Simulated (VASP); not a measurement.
# WS2 in VASP: further runs, part 2 of 2

VASP 6.6.1.

### Step 3. Relaxation of cell and atoms, LDA

This run uses another cell than the first one, of 59.67 Å³/atom, 0.968 times its volume.

INCAR reads:

```
SYSTEM = WS2
PREC = Accurate
ENCUT = 600
EDIFF = 1E-7
ISMEAR = 0
SIGMA = 0.03
LREAL = .False.
LASPH = .True.
NELM = 80
ALGO = Normal
ISIF = 3
LWAVE = .False.
LCHARG = .False.
IBRION = 2
NSW = 90
EDIFFG = -0.005
LATTICE_CONSTRAINTS = .TRUE. .TRUE. .FALSE.
KPAR = 2
```

KPOINTS reads:

```
regular mesh
0
Gamma
  12 12 1
  0 0 0
```

POSCAR reads:

```
WS2                                     
1.0
    3.1279805808      0.0000000000      0.0000000000
   -1.5639902904      2.7089106417      0.0000000000
    0.0000000000      0.0000000000     21.1250000000
  S               W             
     2     1
Direct
     0.3333333300000021    0.6666666699999979    0.4260759347256231
     0.3333333300000021    0.6666666699999979    0.5739240652743769
     0.6666666699999979    0.3333333300000021    0.5000000000000000
```

Potentials or basis: VASP PAW LDA potentials, release 64 (S, W_sv).

On the command line:

```
> cat potpaw_LDA.64/S/POTCAR potpaw_LDA.64/W_sv/POTCAR > POTCAR
> mpirun -np 2 vasp_std > vasp.out
```

OUTCAR:

```text
SYSTEM = WS2
   PREC = Accurate
   ENCUT = 600
   EDIFF = 1E-7
   ISMEAR = 0
   LREAL = .False.
   LASPH = .True.
   NELM = 80
   ISIF = 3
   IBRION = 2
   NSW = 90
   EDIFFG = -0.005

 ion  position               nearest neighbor table
   1  0.333  0.667  0.426-   3 2.39   3 2.39   3 2.39
   2  0.333  0.667  0.574-   3 2.39   3 2.39   3 2.39
   3  0.667  0.333  0.500-   1 2.39   2 2.39   1 2.39   2 2.39   1 2.39   2 2.39

  LATTYP: Found a hexagonal cell.
 ALAT       =     3.1279805808
 C/A-ratio  =     6.7535585514

  Lattice vectors:

 A1 = (   3.1279805808,   0.0000000000,   0.0000000000)
 A2 = (  -1.5639902904,   2.7089106417,   0.0000000000)
 A3 = (   0.0000000000,   0.0000000000,  21.1250000000)

Analysis of symmetry for initial positions (statically):
=====================================================================
 Subroutine PRICEL returns:
 Original cell was already a primitive cell.

 Routine SETGRP: Setting up the symmetry group for a
 hexagonal supercell.

 Subroutine GETGRP returns: Found 12 space group operations
 (whereof 12 operations were pure point group operations)
 out of a pool of 24 trial point group operations.

The static configuration has the point symmetry D_3h.

Analysis of symmetry for dynamics (positions and initial velocities):
=====================================================================
 Subroutine PRICEL returns:
 Original cell was already a primitive cell.

 Routine SETGRP: Setting up the symmetry group for a
 hexagonal supercell.

 Subroutine GETGRP returns: Found 12 space group operations
 (whereof 12 operations were pure point group operations)
 out of a pool of 24 trial point group operations.

The dynamic configuration has the point symmetry D_3h.

 Subroutine INISYM returns: Found 12 space group operations
 (whereof 12 operations are pure point group operations),
 and found     1 'primitive' translations
[... 99 lines left out ...]
   POTIM  = 0.5000    time-step for ionic-motion
   TEBEG  =    0.0;   TEEND  =   0.0 temperature during run
   PSTRESS=    0.0 pullay stress
   NELECT =      26.0000    total number of electrons
   NUPDOWN=      -1.0000    fix difference up-down
   EMIN   =  10.00;   EMAX   =-10.00  energy-range for DOS
   EFERMI =   0.00;   METHOD = LEGACY
   ISMEAR =     0;   SIGMA  =   0.03  broadening in eV -4-tet -1-fermi 0-gaus
   EFERMI_NEDOS =   21; number of points for ismear=-14 and -15
   IALGO  =     38    algorithm
   IMIX   =      4    mixing-type and parameters
     AMIX     =   0.40;   BMIX     =  1.00
     AMIX_MAG =   1.60;   BMIX_MAG =  1.00
  volume/ion in A,a.u.               =      59.67       402.65
  Fermi-wavevector in a.u.,A,eV,Ry     =   0.860559  1.626221 10.075962  0.740562
  Thomas-Fermi vector in A             =   1.978082
   LORBIT       =      0    0 simple, 1 ext, 2 COOP (PROOUT), +10 PAW based schemes
   GGA     = CA    functional components
   LHFCALC =     F    Hartree Fock is set to
   AEXX    =    0.0000 exact exchange contribution
   IVDW    =     0    specifies the selected vdW correction
   LEPSILON=     F    determine dielectric tensor
   LRPA    =     F    only Hartree local field effects (RPA)
 conjugate gradient relaxation of ions
 non-spin polarized calculation
 Gauss-broadening in eV      SIGMA  =   0.03
  energy-cutoff  :      600.00
  volume of cell :      179.00
 maximum number of plane-waves:      5999
 NGX is ok and might be reduce to    28
   NGX = 13   NGY = 13   NGZ = 85

--------------------------------------- Ionic step        1  -------------------------------------------

 number of electron      26.0000001 magnetization

 Free energy of the ion-electron system (eV)
  ---------------------------------------------------
  ext. energy  EPLUGINS =         0.00000000
  ---------------------------------------------------
  free energy    TOTEN  =       -26.15342934 eV

  energy without entropy =      -26.15342934  energy(sigma->0) =      -26.15342934

------------------------ aborting loop because EDIFF is reached ----------------------------------------

  FORCE on cell =-STRESS in cart. coord.  units (eV):
  Direction    XX          YY          ZZ          XY          YZ          ZX
  --------------------------------------------------------------------------------------
  -------------------------------------------------------------------------------------
  Total        0.0151784      0.0151784      0.0036056      0.0000000      0.0000000     -0.0000000
  in kB        0.1358567      0.1358567      0.0322728      0.0000000      0.0000000     -0.0000000
  external PRESSURE =       0.1013287 kB  Pullay stress =       0.0000000 kB
[... 61 lines left out ...]
--------------------------------------- Ionic step        3  -------------------------------------------

 number of electron      26.0000001 magnetization

 Free energy of the ion-electron system (eV)
  ---------------------------------------------------
  ext. energy  EPLUGINS =         0.00000000
  ---------------------------------------------------
  free energy    TOTEN  =       -26.15343130 eV

  energy without entropy =      -26.15343130  energy(sigma->0) =      -26.15343130

 E-fermi :  -1.8700     XC(G=0):  -3.7785

 val. band max:       -2.1915431726   @ k =   0.3333   0.3333   0.0000
 cond. band min:      -0.2004798012   @ k =   0.3333   0.3333   0.0000
 fundamental gap:      1.9910633714
 Fermi energy:        -1.8700177942

 k-point     1 :       0.0000    0.0000    0.0000
  band No.  band energies     occupation
      1     -75.6408      2.00000
      2     -40.2021      2.00000
      3     -39.9815      2.00000
      4     -39.9815      2.00000
      5     -17.0775      2.00000
      6     -15.3467      2.00000
[... 399 lines left out ...]
  FREE ENERGIE OF THE ION-ELECTRON SYSTEM (eV)
  ---------------------------------------------------
  free  energy   TOTEN  =       -26.1534312957 eV

  energy  without entropy=      -26.1534312957  energy(sigma->0) =      -26.15343130

 reached required accuracy - stopping structural energy minimisation
```

Run time: 88 s. Hardware: 2 MPI ranks of Intel Xeon Platinum 8259CL at 2.50GHz (Skylake/Cascade Lake), shared host; peak memory 0.32 GiB.

What came out:

```yaml
Free_energy: -26.1534 eV
Relaxed_volume: 59.68 Å³/atom
Relaxed_cell: a = 3.128 Å, b = 3.128 Å, c = 21.125 Å, α = 90.00°, β = 90.00°, γ = 120.00°
Space_group_after_relaxing_to_0.05_Å: P-6m2 (No. 187)
Energy_gained_by_relaxing: 0.0 meV/atom
Ionic_steps: 3
Band_gap_on_the_k_mesh: 1.99 eV, direct
```

Final structure:
```
S W
1.0
     3.12828    0.00000    0.00000
    -1.56414    2.70917    0.00000
     0.00000    0.00000   21.12500
S W
2 1
Direct
  0.33333 0.66667 0.42607
  0.33333 0.66667 0.57393
  0.66667 0.33333 0.50000
```

Caveat: spin-orbit coupling is left out, which moves the levels of the heavy elements.

### Step 4. Relaxation of cell and atoms, LDA

INCAR reads:

```
PREC = Accurate
ENCUT = 600
EDIFF = 1E-6
ISMEAR = 0
SIGMA = 0.03
LREAL = F
LASPH = T
NELM = 80
ALGO = Normal
ISIF = 3
LWAVE = F
LCHARG = F
GGA = CA
IBRION = 2
NSW = 90
EDIFFG = -0.01
LATTICE_CONSTRAINTS = .TRUE. .TRUE. .FALSE.
KPAR = 4
```

KPOINTS reads:

```
regular mesh
0
Gamma
  12 12 1
```

POSCAR reads:

```
WS2
1.0
    3.1800000000      0.0000000000      0.0000000000
   -1.5900000000      2.7539607800      0.0000000000
    0.0000000000      0.0000000000     21.1250000000
S W
2 1
Direct
    0.3333333300      0.6666666700      0.4260355000
    0.3333333300      0.6666666700      0.5739645000
    0.6666666700      0.3333333300      0.5000000000
```

On the command line:

```
> cat potpaw_LDA.64/S/POTCAR potpaw_LDA.64/W_sv/POTCAR > POTCAR
> mpirun -np 4 vasp_std > vasp.out
```

Wall time 83 s (4 MPI ranks of Intel Xeon 6975P-C (Granite Rapids), shared host); peak memory 0.34 GiB.

Results (log left out):

```yaml
Free_energy: -26.1536 eV
Relaxed_volume: 59.67 Å³/atom
Relaxed_cell: a = 3.128 Å, b = 3.128 Å, c = 21.125 Å, α = 90.00°, β = 90.00°, γ = 120.00°
Space_group_after_relaxing_to_0.05_Å: P-6m2 (No. 187)
Energy_gained_by_relaxing: 11.5 meV/atom
Ionic_steps: 7
Largest_force_after_relaxing: 0.004 eV/Å
Band_gap_on_the_k_mesh: 1.99 eV, direct
```

Forces in eV/Å, atoms in the order of the input:
```
S    0.000  0.000 -0.004
S    0.000  0.000  0.004
W    0.000  0.000  0.000
```

Step by step:
| step | energy change (eV) | largest force (eV/Å) | pressure (GPa) | volume (Å³) |
| --- | --- | --- | --- | --- |
| 1 | 0.0000 | 0.3940 | -1.55 | 185.00 |
| 2 | 0.0292 | 0.8585 | 2.57 | 172.94 |
| 3 | -0.0336 | 0.1036 | 0.04 | 179.79 |
| 4 | -0.0336 | 0.1139 | 0.06 | 179.68 |
| 5 | -0.0344 | 0.0443 | 0.03 | 179.25 |
| 6 | -0.0345 | 0.0108 | 0.00 | 178.91 |
| 7 | -0.0345 | 0.0038 | 0.02 | 179.00 |

Final structure:
```
S W
1.0
     3.12798    0.00000    0.00000
    -1.56399    2.70891    0.00000
     0.00000    0.00000   21.12500
S W
2 1
Direct
  0.33333 0.66667 0.42608
  0.33333 0.66667 0.57392
  0.66667 0.33333 0.50000
```

Levels at points of the mesh, in eV from the valence-band top:
| k point | band 10 | band 11 | band 12 | band 13 | band 14 | band 15 | band 16 | band 17 |
| --- | --- | --- | --- | --- | --- | --- | --- | --- |
| (0.00, 0.00, 0.00) | -2.20 | -1.56 | -1.56 | -0.16 | 3.05 | 3.05 | 3.24 | 3.24 |
| (0.50, 0.00, 0.00) | -3.45 | -2.17 | -1.12 | -0.92 | 3.06 | 3.47 | 4.11 | 4.94 |

Caveat: spin-orbit coupling is left out, which moves the levels of the heavy elements.

### Step 5. Relaxation of cell and atoms, LDA

This run uses another cell than the first one, of 59.67 Å³/atom, 0.968 times its volume.

INCAR, as its differences from that of step 4:

```diff
@@ -2,3 +2,3 @@
 ENCUT = 600
-EDIFF = 1E-6
+EDIFF = 1E-7
 ISMEAR = 0
@@ -15,3 +15,3 @@
 NSW = 90
-EDIFFG = -0.01
+EDIFFG = -0.005
 LATTICE_CONSTRAINTS = .TRUE. .TRUE. .FALSE.
```

KPOINTS is that of step 4.

POSCAR reads:

```
WS2                                     
1.0
    3.1279805804      0.0000000000      0.0000000000
   -1.5639902902      2.7089106413      0.0000000000
    0.0000000000      0.0000000000     21.1250000000
  S               W             
     2     1
Direct
     0.3333333300000021    0.6666666699999979    0.4260759347359003
     0.3333333300000021    0.6666666699999979    0.5739240652640997
     0.6666666699999979    0.3333333300000021    0.5000000000000000
```

On the command line:

```
> cat potpaw_LDA.64/S/POTCAR potpaw_LDA.64/W_sv/POTCAR > POTCAR
> mpirun -np 4 vasp_std > vasp.out
```

Run time: 35 s. Hardware: 4 MPI ranks of Intel Xeon 6975P-C (Granite Rapids), shared host; peak memory 0.32 GiB.

It converged, with:

| Property | Result |
| --- | --- |
| Free energy | -26.1534 eV |
| Relaxed volume | 59.68 Å³/atom |
| Relaxed cell | a = 3.128 Å, b = 3.128 Å, c = 21.125 Å, α = 90.00°, β = 90.00°, γ = 120.00° |
| Space group after relaxing (to 0.05 Å) | P-6m2 (No. 187) |
| Energy gained by relaxing | 0.0 meV/atom |
| Ionic steps | 3 |
| Band gap on the k mesh | 1.99 eV, direct |

Final structure:
```
S W
1.0
     3.12828    0.00000    0.00000
    -1.56414    2.70917    0.00000
     0.00000    0.00000   21.12500
S W
2 1
Direct
  0.33333 0.66667 0.42607
  0.33333 0.66667 0.57393
  0.66667 0.33333 0.50000
```

Levels at points of the mesh, in eV from the valence-band top:
| k point | band 9 | band 10 | band 11 | band 12 | band 13 | band 14 | band 15 | band 16 | band 17 |
| --- | --- | --- | --- | --- | --- | --- | --- | --- | --- |
| (0.00, 0.00, 0.00) | -2.86 | -2.20 | -1.56 | -1.56 | -0.16 | 3.05 | 3.05 | 3.24 | 3.24 |
| (0.50, 0.00, 0.00) | -4.52 | -3.45 | -2.17 | -1.12 | -0.92 | 3.06 | 3.47 | 4.11 | 4.94 |

Caveat: spin-orbit coupling is left out, which moves the levels of the heavy elements.

### Step 6. Relaxation of cell and atoms, PBEsol

INCAR reads:

```
SYSTEM = WS2
PREC = Accurate
ENCUT = 600
EDIFF = 1E-6
ISMEAR = 0
SIGMA = 0.03
LREAL = .False.
LASPH = .True.
NELM = 80
ALGO = Normal
ISIF = 3
LWAVE = .False.
LCHARG = .False.
GGA = PS
IBRION = 2
NSW = 90
EDIFFG = -0.01
LATTICE_CONSTRAINTS = .TRUE. .TRUE. .FALSE.
KPAR = 2
```

KPOINTS reads:

```
regular mesh
0
Gamma
  12 12 1
  0 0 0
```

POSCAR reads:

```
WS2
1.0
    3.1800000000      0.0000000000      0.0000000000
   -1.5900000000      2.7539607800      0.0000000000
    0.0000000000      0.0000000000     21.1250000000
S W
2 1
Direct
    0.3333333300      0.6666666700      0.4260355000
    0.3333333300      0.6666666700      0.5739645000
    0.6666666700      0.3333333300      0.5000000000
```

Potentials or basis: VASP PAW PBE potentials, release 64 (S, W_sv).

On the command line:

```
> cat potpaw_PBE.64/S/POTCAR potpaw_PBE.64/W_sv/POTCAR > POTCAR
> mpirun -np 2 vasp_std > vasp.out
```

It took 2.1 min on 2 MPI ranks of Intel Xeon 6975P-C (Granite Rapids), shared host; peak memory 0.41 GiB.

The run converged. Its results:

```
Free energy                            : -25.2497 eV
Relaxed volume                         : 60.38 Å³/atom
Relaxed cell                           : a = 3.147 Å, b = 3.147 Å, c = 21.125 Å, α = 90.00°, β = 90.00°, γ = 120.00°
Space group after relaxing (to 0.05 Å) : P-6m2 (No. 187)
Energy gained by relaxing              : 4.0 meV/atom
Ionic steps                            : 5
Largest force after relaxing           : 0.004 eV/Å
Band gap on the k mesh                 : 1.94 eV, direct
```

Forces on the atoms (eV/Å):
```
S    0.000  0.000  0.004
S    0.000  0.000 -0.004
W    0.000  0.000  0.000
```

The path:
| step | energy change (eV) | largest force (eV/Å) | pressure (GPa) | volume (Å³) |
| --- | --- | --- | --- | --- |
| 1 | 0.0000 | 0.1407 | -0.82 | 185.00 |
| 2 | 0.0060 | 0.4656 | 1.30 | 177.98 |
| 3 | -0.0109 | 0.1207 | 0.08 | 181.84 |
| 4 | -0.0118 | 0.0443 | 0.02 | 181.42 |
| 5 | -0.0119 | 0.0040 | -0.01 | 181.15 |

Final structure:
```
S W
1.0
     3.14672    0.00000    0.00000
    -1.57336    2.72514    0.00000
     0.00000    0.00000   21.12500
S W
2 1
Direct
  0.33333 0.66667 0.42579
  0.33333 0.66667 0.57421
  0.66667 0.33333 0.50000
```

Levels at points of the mesh, in eV from the valence-band top:
```csv
k point,band 11,band 12,band 13,band 14,band 15,band 16
"(0.00, 0.00, 0.00)",-1.57,-1.57,-0.14,2.99,2.99,3.16
"(0.50, 0.00, 0.00)",-2.19,-1.19,-0.97,3.00,3.42,4.08
```

Caveat: the PAW data sets were made with another functional, which shifts forces and pressure a little; spin-orbit coupling is left out, which moves the levels of the heavy elements. Expect the measured gap to be larger: semilocal functionals such as PBEsol lack the derivative discontinuity.
